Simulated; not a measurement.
# WN2 (R-3m): elastic constants with PBEsol

Aim: the elastic constants of WN2 with PBEsol.

Everything below comes from runs of the program. Logs are shortened: lines on timing, memory, paths and dates and some standing lists are left out, and cuts for length are marked.

**1. The crystal as given**

Symmetry: R-3m, No. 166, trigonal system. Conventional cell: a = 2.890 Å, b = 2.890 Å, c = 16.400 Å, α = 90.00°, β = 90.00°, γ = 120.00°. Around W (site symmetry -3m) lie 6 W at 2.89 Å and 8 N at 2.90 to 3.06 Å. N (site symmetry 3m) is surrounded by 3 N at 1.70 Å.

**2. Elastic constants, PBEsol**

The input, input.yaml:

```yaml
crystal:
  lattice:
    - [1.445, 0.834271139, 5.4666666667]
    - [-1.445, 0.834271139, 5.4666666667]
    - [0.0, -1.668542278, 5.4666666667]
  atoms:
    - { symbol: W, position: [0.0, 0.0, 0.0] }
    - { symbol: "N", position: [0.823, 0.823, 0.823] }
    - { symbol: "N", position: [0.177, 0.177, 0.177] }
hamiltonian:
  xc: pbesol
  pseudopotentials: { kind: paw }
kpoints:
  mp_grid: { grid: [8, 8, 8] }
scf:
  occupations: { method: fermi_dirac, width: 0.05 }
output:
  forces: true
  stress: true
elastic:
  mode: clamped_ion
  stencil: two_point
```

Potentials or basis: built-in PAW.

Started as:

```console
dft run input.yaml --threads 2 --pin off --max-ram 5632MiB --backend cpu --events-out ev --progress --plain --runs-dir out
```

Output:

```text
Warning: RAYON_NUM_THREADS=2 ignored (pool sized by the plan → 2); use --threads N
Engine: dft, aarch64-unknown-linux-gnu
Pseudopotentials: kind: paw
Pseudopotential: W, paw, valence charge 14, recommended cutoff 420 eV (normal), W.paw
Pseudopotential: N, paw, valence charge 5, recommended cutoff 420 eV (normal), N.paw
Functional definition: PBEsol
  exchange = pbesol_x
  correlation = pbesol_c
Crystal: 3 atoms, lattice volume = 39.541 Å³
Basis set: ecut = 420 eV, 781 PW (Γ), exchange–correlation on 80×80×80 points (8 copies of the dense FFT grid, shifted against one another)
Bands: 16, of which v1, the nominal top of the filled ones, is band 12 counted from 1 (11 counted from 0)
Symmetry: 12 space group operations
Space group: R-3m (ITA 166), of the structure as read, at distance tolerance 3.4e-5 Å
k-points: 65 of 512
Non-local potential: W, projectors of the file, l = 0: 3, l = 1: 2, l = 2: 2, l = 3: 1
Non-local potential: N, projectors of the file, l = 0: 2, l = 1: 2, l = 2: 1
PAW form: soft (Blöchl's): semilocal exchange-correlation on the pseudo side does not see the compensation charge
PAW frozen core: W, regenerated for the run's functional, and the local potential with it (the file was generated under x = pbe(κ = 0.804, μ = 0.2195149727645171), c = pbe(β = 0.06672455060314922))
PAW frozen core: N, regenerated for the run's functional, and the local potential with it (the file was generated under x = pbe(κ = 0.804, μ = 0.2195149727645171), c = pbe(β = 0.06672455060314922))
PAW one-centre angular grid: W, 590 points (default); XC on 64 Gauss nodes
PAW one-centre angular grid: N, 110 points (default); XC on 64 Gauss nodes
Initial density: superposition of atomic densities (neutral atoms: chi_scale 0, normalization atom), corrected by the library's trained network
Initial wavefunctions: pseudopotential atomic-orbital guess
Functional: x = pbesol(κ = 0.804, μ = 0.12345679012345678), c = pbesol(β = 0.046)
SCF iter   1: F=—  HF=-11005.255287 eV  |F-HF|=—  |Δ(HF+E_count)|=         —  Δρ=1.40e-2  dr2=3.79e-2  ethr=1.77e-3  ⟨swp⟩=5.4  Hψ=4539  notcnv=0
preconditioner: auto → none  [metal: Δε(μ)=0.030 eV  Ē_g=8.064 eV  σ=0.050 eV  W_gap=0.15  n_scr=4 (ndim 8)  ℏωp=23.6 eV  f_vac=0.000  D(μ)=2.59/eV (n_scr^D=28)  sad-step TF]
SCF iter   2: F=—  HF=-11005.247407 eV  |F-HF|=—  |Δ(HF+E_count)|=   7.88e-3  Δρ=6.42e-3  dr2=1.90e-2  ethr=1.58e-4  ⟨swp⟩=1.8  Hψ=1649  notcnv=0
SCF iter   3: F=—  HF=-11005.244249 eV  |F-HF|=—  |Δ(HF+E_count)|=   3.16e-3  Δρ=1.72e-3  dr2=6.76e-4  ethr=7.93e-5  ⟨swp⟩=2.8  Hψ=1693  notcnv=0
SCF iter   4: F=—  HF=-11005.244160 eV  |F-HF|=—  |Δ(HF+E_count)|=   8.93e-5  Δρ=4.80e-4  dr2=1.50e-4  ethr=2.82e-6  ⟨swp⟩=2.4  Hψ=1531  notcnv=0
SCF iter   5: F=—  HF=-11005.244157 eV  |F-HF|=—  |Δ(HF+E_count)|=   2.53e-6  Δρ=1.60e-4  dr2=2.35e-5  ethr=6.23e-7  ⟨swp⟩=1.0  Hψ=1040  notcnv=0
SCF iter   6: F=—  HF=-11005.244159 eV  |F-HF|=—  |Δ(HF+E_count)|=   2.13e-6  Δρ=3.50e-5  dr2=9.12e-7  ethr=9.81e-8  ⟨swp⟩=1.0  Hψ=1048  notcnv=0
SCF iter   7: F=—  HF=-11005.244160 eV  |F-HF|=—  |Δ(HF+E_count)|=   6.69e-7  Δρ=4.54e-6  dr2=1.17e-8  ethr=3.80e-9  ⟨swp⟩=1.2  Hψ=1082  notcnv=0
SCF iter   8: F=—  HF=-11005.244160 eV  |F-HF|=—  |Δ(HF+E_count)|=   3.58e-9  Δρ=7.81e-7  dr2=1.32e-10  ethr=4.87e-11  ⟨swp⟩=2.1  Hψ=1451  notcnv=0
SCF iter   9: F=—  HF=-11005.244160 eV  |F-HF|=—  |Δ(HF+E_count)|=  3.82e-11  Δρ=1.43e-7  dr2=3.81e-12  ethr=5.51e-13 (applied; sched 1.00e-12)  ⟨swp⟩=2.3  Hψ=1740  notcnv=0
SCF iter  10: F=—  HF=-11005.244160 eV  |F-HF|=—  |Δ(HF+E_count)|=  5.46e-12  Δρ=2.24e-8  dr2=1.73e-13  ethr=1.59e-14 (applied; sched 1.00e-12)  ⟨swp⟩=2.2  Hψ=1487  notcnv=0
SCF iter  11: F=-11005.244160 eV  HF=-11005.244160 eV  |F-HF|=1.82e-12  |Δ(HF+E_count)|=  5.46e-12  Δρ=4.35e-9  dr2=4.35e-15  ethr=1.00e-12  ⟨swp⟩=4.2  Hψ=3414  notcnv=0
SCF 1 converged in 11 iterations: F = -11005.244160 eV  dr2 = 4.35e-15
Crystal: 3 atoms, lattice volume = 39.462 Å³
Basis set: ecut = 420 eV, 777 PW (Γ), exchange–correlation on 80×80×80 points (8 copies of the dense FFT grid, shifted against one another)
Symmetry: 4 space group operations
k-points: 150 of 512
Initial density: handed on by an earlier stage of this run
Initial wavefunctions: those handed on with the density
iter 1 solved again at ethr=7.90e-6 eV; its pass at ethr=3.10e-3 eV (dr2=1.90e-3 eV) is discarded
SCF iter   1: F=—  HF=-11005.257014 eV  |F-HF|=—  |Δ(HF+E_count)|=         —  Δρ=1.34e-3  dr2=1.91e-3  ethr=7.90e-6  ⟨swp⟩=1.0  Hψ=14097  notcnv=0
preconditioner: auto → none  [metal: Δε(μ)=0.012 eV  Ē_g=8.062 eV  σ=0.050 eV  W_gap=0.06  n_scr=4 (ndim 8)  ℏωp=23.6 eV  f_vac=0.000  D(μ)=2.87/eV (n_scr^D=30)]
SCF iter   2: F=—  HF=-11005.256857 eV  |F-HF|=—  |Δ(HF+E_count)|=   1.56e-4  Δρ=2.99e-4  dr2=7.88e-5  ethr=7.90e-6  ⟨swp⟩=1.0  Hψ=2400  notcnv=0
SCF iter   3: F=—  HF=-11005.256852 eV  |F-HF|=—  |Δ(HF+E_count)|=   5.12e-6  Δρ=1.21e-4  dr2=9.17e-6  ethr=3.28e-7  ⟨swp⟩=1.1  Hψ=2413  notcnv=0
SCF iter   4: F=—  HF=-11005.256851 eV  |F-HF|=—  |Δ(HF+E_count)|=   5.31e-7  Δρ=2.51e-5  dr2=1.33e-7  ethr=3.82e-8  ⟨swp⟩=1.1  Hψ=2417  notcnv=0
SCF iter   5: F=—  HF=-11005.256851 eV  |F-HF|=—  |Δ(HF+E_count)|=   4.17e-7  Δρ=6.16e-6  dr2=7.99e-9  ethr=5.55e-10  ⟨swp⟩=2.0  Hψ=3411  notcnv=0
[... 47 lines left out ...]
iter 1 solved again at ethr=3.90e-11 eV; its pass at ethr=3.10e-3 eV (dr2=9.37e-9 eV) is discarded
SCF iter   1: F=—  HF=-11005.244199 eV  |F-HF|=—  |Δ(HF+E_count)|=         —  Δρ=2.88e-5  dr2=1.29e-8  ethr=3.90e-11  ⟨swp⟩=2.7  Hψ=16023  notcnv=0
preconditioner: auto → none  [metal: Δε(μ)=0.002 eV  Ē_g=8.053 eV  σ=0.050 eV  W_gap=0.01  n_scr=4 (ndim 8)  ℏωp=23.6 eV  f_vac=0.000  D(μ)=2.81/eV (n_scr^D=30)]
SCF iter   2: F=—  HF=-11005.244202 eV  |F-HF|=—  |Δ(HF+E_count)|=   3.73e-6  Δρ=1.43e-5  dr2=2.05e-9  ethr=3.90e-11  ⟨swp⟩=2.1  Hψ=3378  notcnv=0
SCF iter   3: F=—  HF=-11005.244203 eV  |F-HF|=—  |Δ(HF+E_count)|=   1.57e-7  Δρ=1.72e-6  dr2=1.10e-10  ethr=8.54e-12  ⟨swp⟩=1.2  Hψ=2513  notcnv=0
SCF iter   4: F=—  HF=-11005.244203 eV  |F-HF|=—  |Δ(HF+E_count)|=   2.17e-9  Δρ=7.40e-8  dr2=9.73e-13  ethr=4.59e-13 (applied; sched 1.00e-12)  ⟨swp⟩=2.1  Hψ=3560  notcnv=0
SCF iter   5: F=-11005.244203 eV  HF=-11005.244203 eV  |F-HF|=3.64e-12  |Δ(HF+E_count)|=    0.00e0  Δρ=2.19e-8  dr2=3.72e-14  ethr=1.00e-12  ⟨swp⟩=4.2  Hψ=7888  notcnv=0
SCF 7 converged in 5 iterations: F = -11005.244203 eV  dr2 = 3.72e-14
SCF converged after 11 iterations
Free energy (F): -11005.244160 eV
Harris-Foulkes:  -11005.244160 eV  (|F-HF|=1.82e-12)
Internal energy: -11005.221877 eV  (E = F + TS)
E sigma→0 (E₀):  -11005.233019 eV
Entropy (-TS):   -0.022283 eV (-7.428 meV/atom)
Fermi energy:    11.685120 eV
--- Per-component energies (eV) ---
  E_band       = -202.332375
  E_kinetic    = 683.594607
  E_local      = -1247.342560  (includes V_loc(G=0)·N_el)
  E_nonlocal   = 98.843426
  E_hartree    = 401.164838
  E_xc         = -375.538906
  E_vxc        = -379.164553  (∫ρ·V_xc dr)
  E_paw        = -8676.736908  (= ΣΔE_a)
  E_vpaw       = -160.593051  (= ΣTr[D̂ρ^β])
  E_aug_tail   = 0.000082  (compensation charges beyond the density's cutoff)
  E_ewald      = -1889.484446
  E_core_change = 0.277990  (= ΣΔE_core)
  E_smearing   = -0.022283  (= −TS)
  E_closure    = 0.000000  (closes the sum)
  Σ components = -11005.244160   (vs F -11005.244160, Δ=0.00e0)
--- Forces (eV/Å), atoms counted from 1 ---
  atom   1  W      0.00000000     0.00000000     0.00000000
  atom   2  N      0.00000000    -0.00000000    -0.27029515
  atom   3  N      0.00000000     0.00000000     0.27029515
  max |Σ_I F_I| component: 5.55e-17 eV/Å
--- Stress (GPa, compression-positive) ---
      -25.597151       0.000000       0.000000
        0.000000     -25.597151       0.000000
        0.000000      -0.000000     -21.741398
  P = ⅓ Tr σ = -24.3119 GPa (-243.119 kbar)
--- Band table (eV; the first three rows and the last of 65) ---
  k-point 0: bands = ["-62.7773", "-27.2378", "-26.3968", "-26.3968", "-8.4642", "3.5496", "5.2906", "6.4379", "6.4379", "7.3186", "10.6210", "11.3572", "11.3572", "13.6615", "13.9371", "13.9371"]
  k-point 1: bands = ["-62.7690", "-27.2229", "-26.5093", "-26.4231", "-8.2019", "3.0003", "4.9956", "5.9256", "6.0977", "9.1144", "10.8137", "10.9487", "11.8596", "12.8015", "13.1955", "13.8234"]
  k-point 2: bands = ["-62.7488", "-27.1870", "-26.7744", "-26.4861", "-7.4363", "0.8588", "5.1131", "5.4162", "7.2923", "10.0743", "10.2998", "11.2366", "11.7185", "12.4396", "13.2648", "13.4976"]
  k-point 64: bands = ["-62.7773", "-27.2383", "-26.3968", "-26.3968", "-8.4235", "2.7100", "6.1987", "6.4533", "6.4533", "7.1631", "11.3204", "11.3204", "11.8166", "13.2551", "13.9030", "13.9030"]
--- Elastic constants: 3 strain directions × 2 members + reference (group order 12) ---
  dense FFT box of the reference and of every strained cell: 40×40×40
  strains applied: 11, 33, 23; error gains: componentwise 1.00 (the most a stress slope's error grows in a printed constant), spectral 1.41 (1 for all six strains in a standard setting)
  C = ∂σ_k/∂η_j (tension-positive GPa; Voigt order 11 22 33 23 13 12):
       -63.445    325.123     93.826     28.762      0.000      0.000
       325.123    -63.445     93.826    -28.762      0.000      0.000
        97.463     97.463    -64.853      0.000      0.000      0.000
        28.657    -28.657     -0.000    -31.446      0.000      0.000
        -0.000     -0.000      0.000     -0.000    -31.446     28.657
        -0.000     -0.000      0.000     -0.000     28.762   -194.284
  reference stress σ⁰ (GPa):     25.597     25.597     21.741     -0.000     -0.000     -0.000
  C* (energy form; C + prestress term) asymmetry max|C*_kj − C*_jk| = 2.196e-1 GPa — a small one proves nothing (zero by symmetry where the batch's group is 432, −43m or m−3m); a large one is finite-difference/SCF noise where every solve meets its electron count
  moduli (Voigt/Reuss/Hill, GPa): K = 93.45/140.72/117.09   G = -98.65/-49.35/-74.00   E = -281.24   ν = 0.900
  mechanically stable: NO (min eigenvalue of sym C = -393.13 GPa)
  the cell is mechanically unstable, and its weakest contacts join parallel layers: if it is meant as a slab among its images, read the layer's verdict in place of the crystal's
  the layer in its plane, per area (N/m: the tensor there times 5.4667 Å, the cell's volume per area; the error gains are the tensor's), 1 along (0.500, 0.866, 0.000), 2 along (-0.866, 0.500, 0.000):
    C11 = -34.68   C22 = -34.68   C12 = 177.73   C66 = -106.21   C16 = 0.00   C26 = -0.00
  moduli of the layer (Voigt/Reuss/Hill, N/m): K = 71.53/71.53/71.53   G = -106.21/-106.21/-106.21   E = 876.11   ν = -5.124
  mechanically stable in its plane: NO (min eigenvalue of those constants = -212.42 N/m; a buckling out of the plane is not judged)
  strain η (Voigt 11):  stress-route row diagonal C_11 = -63.44 GPa, energy-path curvature d²(F+E_count+ΔE)/dδ²/Ω₀ = -62.55 GPa
         δ    σ_11 (GPa)             F (eV)   n_scf  n_hpsi   n_pw
    -2.000e-3      25.7308      -11005.2568510       9   45394    788
     2.000e-3      25.4770      -11005.2315471       7   38970    792
  strain η (Voigt 33):  stress-route row diagonal C_33 = -64.85 GPa, energy-path curvature d²(F+E_count+ΔE)/dδ²/Ω₀ = -65.62 GPa
         δ    σ_33 (GPa)             F (eV)   n_scf  n_hpsi   n_pw
    -2.000e-3      21.8696      -11005.2550119       8   18769    784
     2.000e-3      21.6102      -11005.2334496       5   15271    788
  strain η (Voigt 23):  stress-route row diagonal C_44 = -31.45 GPa, energy-path curvature d²(F+E_count+ΔE)/dδ²/Ω₀ = -43.30 GPa
         δ    σ_23 (GPa)             F (eV)   n_scf  n_hpsi   n_pw
    -2.000e-3       0.0619      -11005.2442042       7   41709    788
     2.000e-3      -0.0639      -11005.2442026       5   35162    790
```

Run time: 29 s. Hardware: 2 threads of Arm Neoverse N1, shared host; peak memory 0.43 GiB.

Results:

```yaml
Free_energy: -11005.2442 eV
Pressure: -24.3 GPa
Largest_force: 0.270 eV/Å
Band_gap_on_the_k_mesh: none (metal or under the smearing width)
Voigt_bulk_modulus: 93 GPa
```

Forces on the atoms (eV/Å):
```
W    0.000  0.000  0.000
N    0.000  0.000 -0.270
N    0.000  0.000  0.270
```

Stress tensor (GPa, compression positive):
```
-25.60   0.00   0.00
  0.00 -25.60   0.00
  0.00   0.00 -21.74
```

Elastic tensor in Voigt notation (GPa, ions clamped, in the Cartesian axes of the cell as first typed):
```
 -63  325   94   29    0    0
 325  -63   94  -29    0    0
  97   97  -65    0    0    0
  29  -29    0  -31    0    0
   0    0    0    0  -31   29
   0    0    0    0   29 -194
```

Caveat: the cell is more than 3 GPa from zero pressure, which shifts response properties; the elastic tensor has a negative eigenvalue, so either the cell is unstable as it stands or the mesh is too thin; so large a pressure means that the cell lies far from this level's equilibrium, or that cutoff or potentials fall short; the pressure holds a Pulay correction of +0.5 GPa for the finite cutoff; the PAW data sets come from PBE, with cores solved anew for the run's functional, which leaves a small shift of forces and pressure.
